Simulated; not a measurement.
# Property card for Ga2S3

Method: DFT r2SCAN, scalar-relativistic, plane waves, PAW.

Plane waves to 500 eV, a k mesh through Γ of 6×6×6 on the computed 10-atom cell and Gaussian smearing (0.02 eV); no spin polarisation.

The structure is relaxed at this level of theory with its symmetry kept.

Space group Cc (No. 9). a = 11.253 Å, b = 6.457 Å, c = 7.059 Å, α = 90.00°, β = 121.07°, γ = 90.00°
| atom | site | symmetry | x | y | z |
| --- | --- | --- | --- | --- | --- |
| Ga | 4a | 1 | 0.5417 | 0.9024 | 0.1261 |
| Ga | 4a | 1 | 0.7008 | 0.4336 | 0.1163 |
| S | 4a | 1 | 0.9987 | 0.0892 | 0.9822 |
| S | 4a | 1 | 0.8377 | 0.4129 | 0.4994 |
| S | 4a | 1 | 0.6705 | 0.0871 | 0.0088 |

Problem. Formation energy from the elements' standard states (uncorrected)?

Solution. -0.813 eV/atom.

Problem. Generalised Kohn–Sham band gap?

Solution. 2.33 eV, indirect from (-0.073, 0.073, 0.000) to Γ.

Problem. Löwdin character of the top 1 eV of the valence band?

Solution. S 3p 94 %.

Problem. Löwdin character of the lowest 1 eV of the conduction band?

Solution. Ga 4s 34 %, S 3p 28 %, Ga 4p 19 %, S 3s 10 %, unprojected 9 %.

Problem. Electron masses at the edge by Cartesian direction of the standard setting (m_e; degenerate bands sorted by energy; no spin-orbit coupling)?

Solution. x: 0.32; y: 0.32; z: 0.22.

Problem. Hole masses at the edge by Cartesian direction of the standard setting (m_e; degenerate bands sorted by energy; no spin-orbit coupling)?

Solution. x: 1.6; y: 12; z: 0.53.

Problem. Bader charges (e)?

Solution. Ga (2 in the cell) 1.32, Ga (2 in the cell) 1.32, S (2 in the cell) -0.86, S (2 in the cell) -0.90, S (2 in the cell) -0.89.

Cost: 3 runs of about 33 core-minutes in all, on Arm Neoverse V1 (shared hosts).